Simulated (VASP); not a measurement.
## From an unnamed-code input to VASP: Ca₃SbN (strained measured structure)

Unnamed-code input

```yaml
crystal:
  lattice:
    - [5.6000753781, 0.0, 0.0]
    - [0.0, 5.6000753781, 0.0]
    - [0.0, 0.0, 5.6000753781]
  atoms:
    - { symbol: Ca, position: [0.0, 0.5, 0.5] }
    - { symbol: Ca, position: [0.5, 0.0, 0.5] }
    - { symbol: Ca, position: [0.5, 0.5, 0.0] }
    - { symbol: Sb, position: [0.5, 0.5, 0.5] }
    - { symbol: "N", position: [0.0, 0.0, 0.0] }
kpoints:
  mp_grid: { grid: [4, 4, 4] }
  band_path:
    path:
      - [0.0, 0.0, 0.0]
      - [0.0, 0.5, 0.0]
      - [0.5, 0.5, 0.0]
      - [0.5, 0.5, 0.5]
      - [-0.018229, -0.018229, -0.018229]
    npoints: 1
hamiltonian:
  xc: pbe
scf:
  occupations: { method: fermi_dirac, width: 0.02 }
  n_extra_bands: 5
output:
  forces: true
  stress: true
  eigenvalues: true
```

Problem. Which VASP files do the same job?

Solution. 

INCAR

```
PREC = Accurate
LASPH = .TRUE.
NBANDS = 28
LWAVE = .FALSE.
ISMEAR = -1
EDIFF = 1E-7
IBRION = -1
ENCUT = 520
LREAL = .FALSE.
ISIF = 2
LELF = .TRUE.
LCHARG = .TRUE.
NELM = 120
NSW = 0
GGA = PE
SIGMA = 0.02
```

KPOINTS

```
KPOINTS created by Atomic Simulation Environment
0
Gamma
4 4 4
0 0 0
```

KPOINTS_OPT

```
special points
5
Reciprocal
0.0000000000 0.0000000000 0.0000000000 1
0.0000000000 0.5000000000 0.0000000000 1
0.5000000000 0.5000000000 0.0000000000 1
0.5000000000 0.5000000000 0.5000000000 1
-0.0182290000 -0.0182290000 -0.0182290000 1
```

POSCAR

```
Ca Sb N
 1.0000000000000000
     5.6000753780999997    0.0000000000000000    0.0000000000000000
     0.0000000000000000    5.6000753780999997    0.0000000000000000
     0.0000000000000000    0.0000000000000000    5.6000753780999997
 Ca  Sb  N
   3   1   1
Cartesian
  0.0000000000000000  2.8000376890499994  2.8000376890499994
  2.8000376890499994  0.0000000000000000  2.8000376890499994
  2.8000376890499994  2.8000376890499994  0.0000000000000000
  2.8000376890499994  2.8000376890499994  2.8000376890499994
  0.0000000000000000  0.0000000000000000  0.0000000000000000
```

VASP ran with the recommended PBE PAW datasets (40 valence electrons in the cell). Other inputs would serve too.

|  | unnamed code | VASP |
| --- | --- | --- |
| gap between bands v and c | 0.00 eV | 0.00 eV |
| least direct gap | 0.00 eV | 0.00 eV |
| pressure | 2.4 GPa | 2.5 GPa |

The two codes use different PAW datasets and cutoffs. VASP's cell holds 40 valence electrons and the unnamed code's 50. The unnamed code's stress includes a Pulay correction; VASP's doesn't.

The PBE single point behind this (5 atoms in its input) took 75 s on one MPI rank of Intel Xeon Platinum 8488C. Launch command: `mpirun -np 1 vasp_std`. The host was shared, so the time is rough.
